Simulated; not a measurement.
# MoS2: notebook

One slab, MoS2, is run at these levels: PBE; tasks: relaxation of the atoms, relaxation of cell and atoms.

Program: an electronic-structure code. These are calculated values, not measurements. Logs are shortened: lines on timing, memory, paths and dates and some standing lists are left out, and cuts for length are marked.

### Step 1. Starting point

The cell holds a slab with vacuum, 9 atoms: a = 3.184 Å, b = 3.184 Å, c = 28.387 Å, α = 90.00°, β = 90.00°, γ = 120.00°.

### Step 2. Relaxation of the atoms, PBE (strained by -2 %)

input.yaml reads:

```yaml
crystal:
  lattice:
    - [3.1840155185, -0.0318401552, 0.0]
    - [-1.6195821424, 2.7733584026, 0.0]
    - [0.0, 0.0, 28.3873198]
  atoms:
    - { symbol: Mo, position: [0.3333333333, 0.6666666667, 0.22816477] }
    - { symbol: Mo, position: [0.3333333333, 0.6666666667, 0.77183523] }
    - { symbol: Mo, position: [0.6666666667, 0.3333333333, 0.0] }
    - { symbol: S, position: [0.6666666667, 0.3333333333, 0.17349309] }
    - { symbol: S, position: [0.6666666667, 0.3333333333, 0.71718751] }
    - { symbol: S, position: [0.3333333333, 0.6666666667, 0.94533412] }
    - { symbol: S, position: [0.6666666667, 0.3333333333, 0.28281249] }
    - { symbol: S, position: [0.6666666667, 0.3333333333, 0.82650691] }
    - { symbol: S, position: [0.3333333333, 0.6666666667, 0.05466588] }
hamiltonian:
  xc: pbe
  pseudopotentials: { kind: paw }
kpoints:
  mp_grid: { grid: [7, 7, 1] }
scf:
  occupations: { method: fermi_dirac, width: 0.05 }
output:
  forces: true
  stress: true
  eigenvalues: true
  write_density: true
  write_potential: true
  elf: true
  volumetric_format: npy
relax:
  f_tol: 0.01
  max_steps: 40
```

Potentials or basis: built-in PAW.

Run with:

```
> dft run input.yaml --threads 4 --pin off --max-ram 11264MiB --backend cpu --events-out ev --progress --plain --runs-dir out
```

Log:

```text
Warning: output.stress: scf.convergence.dr2_threshold = 1e-7 eV (the SCF's general default) is looser than the 9e-10 eV advised for a printed stress (1e-10 eV for each atom of the cell: 9). What an SCF threshold leaves in a stress goes as its square root, and in the free energy as the threshold itself, and one threshold admits the most on a small cell: of the crystals measured, under no hybrid functional and no lock of the moments, on runs that ended without the residual-converged pass, on stresses that held no estimate of that error, the worst erred by over 100 MPa in a component at 1e-7 eV an atom and by under 5 at 1e-10. Every solve of this run answers to scf.convergence.dr2_threshold, and the tensor of one is reported: a single SCF on the reported geometry and on this run's grids (its basis.xc_grid and basis.ecutrho_ratio typed), with scf.convergence.dr2_threshold at 9e-10 eV or tighter, prints it and tightens no other solve. Else set scf.convergence.dr2_threshold to 9e-10 eV or tighter. The threshold is an SCF's pass mark: one that does not reach it within its budget of iterations ends unconverged, or closes short of it on a stop that the run arms, and scf.convergence.dr2_threshold's page says what that costs each kind of run
Warning: RAYON_NUM_THREADS=4 ignored (pool sized by the plan → 4); use --threads N
Engine: dft, aarch64-unknown-linux-gnu
Pseudopotentials: kind: paw
Pseudopotential: Mo, paw, valence charge 14, recommended cutoff 420 eV (normal), Mo.paw
Pseudopotential: S, paw, valence charge 6, recommended cutoff 420 eV (normal), S.paw
Functional definition: PBE
  parameter kappa = 0.804
  parameter beta = 0.06672455060314922
  exchange = pbe_x(kappa = kappa, mu = beta*pi^2/3)
  correlation = pbe_c(beta = beta)
Crystal: 9 atoms, lattice volume = 249.208 Å³
Basis set: ecut = 420 eV, 4887 PW (Γ), exchange–correlation on 48×48×384 points (8 copies of the dense FFT grid, shifted against one another)
Bands: 48, of which v1, the nominal top of the filled ones, is band 39 counted from 1 (38 counted from 0)
Symmetry: 2 space group operations
Space group: Pm (ITA 6), of the structure as read, at distance tolerance 6.3e-5 Å
k-points: 25 of 49 (time reversal used)
Non-local potential: Mo, projectors of the file, l = 0: 3, l = 1: 2, l = 2: 2, l = 3: 1
Non-local potential: S, projectors of the file, l = 0: 2, l = 1: 2, l = 2: 2
PAW form: soft (Blöchl's): semilocal exchange-correlation on the pseudo side does not see the compensation charge
PAW one-centre angular grid: Mo, 590 points (default); XC on 64 Gauss nodes
PAW one-centre angular grid: S, 110 points (default); XC on 64 Gauss nodes
Initial density: superposition of atomic densities (neutral atoms: chi_scale 0, normalization atom), corrected by the library's trained network
Initial wavefunctions: pseudopotential atomic-orbital guess
Functional: x = pbe(κ = 0.804, μ = 0.2195149727645171), c = pbe(β = 0.06672455060314922)
SCF iter   1: F=—  HF=-20288.386813 eV  |F-HF|=—  |Δ(HF+E_count)|=         —  Δρ=4.55e-3  dr2=6.76e-2  ethr=1.77e-3  ⟨swp⟩=9.9  Hψ=5885  notcnv=0
preconditioner: auto → Resta (q_TF=auto, 2.248 Å⁻¹)  ε∞=6.0  [insulator: Δε(μ)=1.310 eV  Ē_g=7.704 eV  σ=0.050 eV  W_gap=1.00  n_scr=20 (ndim 8)  ℏωp=17.3 eV  f_vac=0.330  D(μ)=0.00/eV (n_scr^D=0)  ε∞_Penn≈6.0  vacuum switching on, ρ_ref=4.3e-3 e/Å³]
SCF iter   2: F=—  HF=-20288.396910 eV  |F-HF|=—  |Δ(HF+E_count)|=   1.01e-2  Δρ=2.54e-3  dr2=7.21e-3  ethr=8.67e-5  ⟨swp⟩=2.0  Hψ=1933  notcnv=0  defer=20
SCF iter   3: F=—  HF=-20288.402098 eV  |F-HF|=—  |Δ(HF+E_count)|=   5.19e-3  Δρ=1.36e-3  dr2=1.85e-3  ethr=9.24e-6  ⟨swp⟩=2.2  Hψ=1781  notcnv=0  defer=20
SCF iter   4: F=—  HF=-20288.404613 eV  |F-HF|=—  |Δ(HF+E_count)|=   2.52e-3  Δρ=2.22e-4  dr2=2.79e-4  ethr=2.37e-6  ⟨swp⟩=2.0  Hψ=1815  notcnv=0  defer=20
SCF iter   5: F=—  HF=-20288.404591 eV  |F-HF|=—  |Δ(HF+E_count)|=   2.24e-5  Δρ=7.67e-5  dr2=2.58e-5  ethr=3.58e-7  ⟨swp⟩=2.4  Hψ=1711  notcnv=0  defer=23
SCF iter   6: F=—  HF=-20288.404605 eV  |F-HF|=—  |Δ(HF+E_count)|=   1.38e-5  Δρ=2.78e-5  dr2=4.09e-6  ethr=3.31e-8  ⟨swp⟩=2.2  Hψ=1826  notcnv=0  defer=23
SCF iter   7: F=-20288.404604 eV  HF=-20288.404605 eV  |F-HF|=2.12e-7  |Δ(HF+E_count)|=   2.01e-7  Δρ=1.06e-5  dr2=5.91e-7  ethr=3.21e-9  ⟨swp⟩=16.0  Hψ=10978  notcnv=0
SCF 1 converged in 7 iterations: F = -20288.404604 eV  dr2 = 5.91e-7
[... 107 lines left out ...]
SCF converged after 8 iterations
Free energy (F): -20288.441697 eV
Harris-Foulkes:  -20288.441697 eV  (|F-HF|=5.42e-9)
Internal energy: -20288.441697 eV  (E = F + TS)
E sigma→0 (E₀):  -20288.441697 eV
Entropy (-TS):   -0.000000 eV (-0.000 meV/atom)
Fermi energy:    5.440846 eV
--- Per-component energies (eV) ---
  E_band       = -914.329185
  E_kinetic    = 1964.843988
  E_local      = -26757.903194  (includes V_loc(G=0)·N_el)
  E_nonlocal   = 597.206918
  E_hartree    = 12477.239737
  E_xc         = -1134.183909
  E_vxc        = -1213.135982  (∫ρ·V_xc dr)
  E_paw        = -13204.422304  (= ΣΔE_a)
  E_vpaw       = -459.817619  (= ΣTr[D̂ρ^β])
  E_aug_tail   = 0.000127  (compensation charges beyond the density's cutoff)
  E_ewald      = 5768.776940
  E_smearing   = -0.000000  (= −TS)
  E_closure    = -0.000000  (closes the sum)
  Σ components = -20288.441697   (vs F -20288.441697, Δ=0.00e0)
--- Forces (eV/Å), atoms counted from 1 ---
  atom   1  Mo     0.00002177     0.00000097     0.00000789
  atom   2  Mo     0.00002177     0.00000097    -0.00000789
  atom   3  Mo    -0.00002851    -0.00000081    -0.00000000
  atom   4  S     -0.00000054    -0.00000060     0.00001114
  atom   5  S     -0.00000044    -0.00000060     0.00003824
  atom   6  S     -0.00000677     0.00000057     0.00005021
  atom   7  S     -0.00000044    -0.00000060    -0.00003824
  atom   8  S     -0.00000054    -0.00000060    -0.00001114
  atom   9  S     -0.00000677     0.00000057    -0.00005021
  max |Σ_I F_I| component: 4.84e-7 eV/Å
--- Stress (GPa, compression-positive) ---
        0.068402       1.049022       0.000000
        1.049022       0.108552       0.000000
        0.000000       0.000000      -0.000702
  P = ⅓ Tr σ = 0.0588 GPa (0.588 kbar)
--- Band table (eV; the first three rows and the last of 25) ---
  k-point 0: bands = ["-56.3791", "-56.3787", "-56.3787", "-30.5142", "-30.5138", "-30.5138", "-30.3248", "-30.3244", "-30.3244", "-30.2928", "-30.2925", "-30.2925", "-9.5940", "-9.5867", "-9.5799", "-8.2960", "-8.2827", "-8.2702", "-1.1631", "-1.1034", "-1.0439", "1.7817", "1.7822", "1.7823", "1.9940", "1.9944", "1.9945", "2.5160", "2.7092", "2.8964", "2.9298", "2.9327", "2.9556", "3.0554", "3.0573", "3.0621", "4.3657", "4.5117", "4.6449", "7.1950", "7.1961", "7.1966", "7.3048", "7.3058", "7.3062", "7.4046", "7.4089", "7.4126"]
  k-point 1: bands = ["-56.3721", "-56.3717", "-56.3717", "-30.5002", "-30.4998", "-30.4998", "-30.3823", "-30.3819", "-30.3819", "-30.3230", "-30.3226", "-30.3226", "-9.3013", "-9.2941", "-9.2875", "-8.1743", "-8.1623", "-8.1511", "-0.8441", "-0.7861", "-0.7280", "1.2909", "1.2926", "1.2941", "1.7001", "1.7763", "1.8447", "2.1952", "2.1959", "2.1963", "2.5651", "2.5662", "2.5669", "3.3350", "3.4261", "3.5364", "4.2277", "4.3111", "4.3811", "6.8127", "6.8788", "6.9577", "7.0212", "7.0657", "7.0889", "7.2008", "7.2042", "7.2080"]
  k-point 2: bands = ["-56.3563", "-56.3559", "-56.3559", "-30.5371", "-30.5367", "-30.5367", "-30.4687", "-30.4682", "-30.4682", "-30.3618", "-30.3614", "-30.3614", "-8.5642", "-8.5580", "-8.5523", "-7.8709", "-7.8624", "-7.8546", "-0.5648", "-0.5358", "-0.5079", "0.5936", "0.6053", "0.6408", "0.6491", "0.6843", "0.6998", "1.8460", "1.8476", "1.8488", "2.8905", "2.8924", "2.8940", "2.9752", "3.0402", "3.1071", "3.6112", "3.6270", "3.6398", "6.5957", "6.6936", "6.7527", "6.7637", "6.7721", "6.8291", "7.5112", "7.6050", "7.6958"]
  k-point 24: bands = ["-56.3457", "-56.3453", "-56.3453", "-30.5996", "-30.5993", "-30.5993", "-30.4478", "-30.4474", "-30.4474", "-30.4259", "-30.4255", "-30.4255", "-8.0165", "-8.0118", "-8.0076", "-7.6289", "-7.6232", "-7.6183", "-0.7054", "-0.6913", "-0.6778", "0.0252", "0.0311", "0.0361", "0.7381", "0.7643", "0.7911", "1.1972", "1.2266", "1.2526", "2.3283", "2.3333", "2.3378", "3.0142", "3.0346", "3.0542", "3.7953", "3.7985", "3.8009", "6.5487", "6.6257", "6.7016", "7.0226", "7.0318", "7.0470", "7.5781", "7.6498", "7.7155"]
--- Relaxed structure (9 steps of the walk, 9 accepted, 0 SCFs on fresh bases) ---
  F+E_penalty+E_count = -20288.44169680 eV   max|allowed force component| = 5.021e-5 eV/Å
  atoms:
    - { symbol: Mo, position: [0.332678144815756, 0.6666387010860476, 0.26085542096018716] }
    - { symbol: Mo, position: [0.3326781448157559, 0.6666387010860476, 0.739144579039813] }
    - { symbol: Mo, position: [0.6692861278272018, 0.3334530660813224, -1.0530979188275221e-19] }
    - { symbol: S, position: [0.664047028140132, 0.3332097963131971, 0.2058001722570279] }
    - { symbol: S, position: [0.6640473252740212, 0.3332095396912093, 0.6840921276451337] }
    - { symbol: S, position: [0.3379177712064897, 0.6668820965188845, 0.9449450947226412] }
    - { symbol: S, position: [0.6640473252740213, 0.3332095396912093, 0.31590787235486645] }
    - { symbol: S, position: [0.6640470281401318, 0.3332097963131971, 0.7941998277429719] }
    - { symbol: S, position: [0.3379177712064897, 0.6668820965188845, 0.055054905277358644] }
```

Wall time 95 s (4 threads of Arm Neoverse V1, shared host); peak memory 0.71 GiB.

Results:

| Property | Result |
| --- | --- |
| Free energy | -20288.4417 eV |
| Energy gained by relaxing | 4.1 meV/atom |
| Ionic steps | 9 |
| Band gap on the k mesh | 1.71 eV, indirect (least direct gap 2.07 eV) |

Stress tensor (GPa, compression positive):
```
0.07 1.05 0.00
1.05 0.11 0.00
0.00 0.00 0.00
```

The path:
| step | energy change (eV) | largest force (eV/Å) |
| --- | --- | --- |
| 1 | 0.0000 | 0.2265 |
| 2 | -0.0208 | 0.0821 |
| 3 | -0.0298 | 0.0368 |
| 4 | -0.0312 | 0.0363 |
| 5 | -0.0352 | 0.0161 |
| 6 | -0.0367 | 0.0022 |
| 7 | -0.0370 | 0.0010 |
| 8 | -0.0371 | 0.0002 |
| 9 | -0.0371 | 0.0001 |

Final structure:
```
Mo S
1.0
     3.18402   -0.03184    0.00000
    -1.61958    2.77336    0.00000
     0.00000    0.00000   28.38732
Mo S
3 6
Direct
  0.33268 0.66664 0.26086
  0.33268 0.66664 0.73914
  0.66929 0.33345 0.00000
  0.66405 0.33321 0.20580
  0.66405 0.33321 0.68409
  0.33792 0.66688 0.94495
  0.66405 0.33321 0.31591
  0.66405 0.33321 0.79420
  0.33792 0.66688 0.05505
```

Caveat: odd divisions of the mesh miss points on the zone boundary, where band edges often lie, so the gap on the mesh can be too wide; the thresholds are loose for stress.

(Continued in part 2 of 2.)
